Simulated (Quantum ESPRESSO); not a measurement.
**LaS under changes of volume**

One of the cells (25.077 Å³/atom); the others are scaled copies at fixed shape and fractional positions:

```
La S
1.0
     0.00000    2.92700    2.92700
     2.92700    0.00000    2.92700
     2.92700    2.92700    0.00000
La S
1 1
Cartesian
  0.0000 0.0000 0.0000
  2.9270 2.9270 2.9270
```

```yaml
Program: Quantum ESPRESSO 7.5
Functional: LDA
Potentials_or_basis: GBRV 1.5 LDA
Cutoff: 612 eV
Density_cutoff: 4898 eV
k_mesh: 8 × 8 × 8
Occupations: fermi-dirac, width 0.05 eV
Spin: no spin polarisation
```

```csv
volume (Å³/atom),energy over the lowest point (meV/atom),pressure (GPa)
23.572,2.50,1.9
24.074,0.00,-0.2
24.575,3.68,-2.1
25.077,12.87,-3.8
25.578,?,?
26.080,45.40,-6.5
26.581,67.69,-7.7
```

**Question.** What does the run at 25.578 Å³/atom give?

**Answer.** Energy over the lowest point 26.94 meV/atom; pressure -5.2 GPa.

Worked out: A Birch-Murnaghan fit of order 3 (a polynomial in V^(-2/3)) to the other rows has its minimum at 24.02 Å³/atom with B0 = V·E''(V) = 96 GPa and B' = 4.6. It gives 26.94 meV/atom at 25.578 Å³/atom, against the run's 26.94, and -dE/dV = -5.2 GPa, against -5.2.

Energies are extrapolated to zero smearing.

Run times: 7 timed runs behind this (LDA single point; inputs of 2 atoms) took 30 to 42 s of wall time each (median 39 s), on 2 MPI ranks of Arm Neoverse V2. Launch command: `OMP_NUM_THREADS=1 mpirun -n 2 pw.x -nk 2 -in pw.in > pw.out`. The hosts were shared with other jobs, which can slow a run.
